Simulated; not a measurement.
BaCO₃ (R3m), stationary points along a deformation path

Theory: DFT PBE, scalar-relativistic, plane waves, PAW. Cutoff 420 eV, Γ-centred 6×6×6 k-points, Gaussian smearing of 0.05 eV. No spin polarisation. Energies are free energies at this smearing, counted from the undisturbed cell; pressure is positive in compression.

The starting cell (as given, not relaxed at this level; it stands at 2.2 GPa, and it needn't be the usual structure):

```
Ba C O
1.0
     2.68794    1.55188    2.99993
    -2.68794    1.55188    2.99993
     0.00000   -3.10377    2.99993
Ba C O
1 1 3
Cartesian
  0.0000 0.0000 0.2464
  0.0000 0.0000 4.2061
  -1.1177 -0.6453 4.1797
  1.1177 -0.6453 4.1797
  0.0000 1.2906 4.1797
```

At fixed volume and fractional coordinates, lengths along (0.000, 0.000, 1.000) are scaled against those across it; ρ is that ratio over its starting value. V = 15.017 Å³/atom. Δσ is the stress along the axis less the mean stress across it (compression positive).

```
    ρ  ΔE (meV/atom)  Δσ (GPa) space group
0.800          183.5     25.55          R3m
0.850           98.0     19.44          R3m
0.920           24.1     10.19          R3m
0.960            4.4      4.59          R3m
1.000            0.0     -1.21          R3m
1.050           14.9     -8.69          R3m
1.100           51.3    -16.38          R3m
1.200          182.5    -32.23          R3m
1.300          383.8    -48.55          R3m
```

Q: How does the stress give the slope of the energy, and where is the energy stationary?

A: Along the path d ln(length) is 2/3 d ln ρ on the axis and −1/3 d ln ρ across it, so dE/d ln ρ = −(2/3) V Δσ: the energy falls with ρ where Δσ is positive. Δσ vanishes or changes sign between ρ = 0.960 and 1.000, a minimum (near 0.99 by linear interpolation). Pairs of stationary points between two samples would go unseen, and could change a minimum read from distant neighbours into a maximum.

Q: Integrate that slope from ρ = 1 to 1.200 by the trapezoid rule.

A: With V/N in Å³ and 1 eV/Å³ = 160.2 GPa the slopes at ρ = 1.000, 1.050, 1.100, 1.200 are 76, 543, 1023, 2014 meV/atom per unit of ln ρ. The steps add 15.1 + 36.4 + 132.1 = 183.7 meV/atom, against 182.5 from the energies; the trapezoid rule misses the curvature of the slope within each step.

Forces appear on the atoms along this scan, and letting them relax would lower the energy and soften the response.

Cost: 9 of the runs behind this (PBE single point; inputs of 5 atoms) took 4.4 to 4.9 s of wall time each (median 4.6 s), on one thread (processor not recorded). The program was a development build.
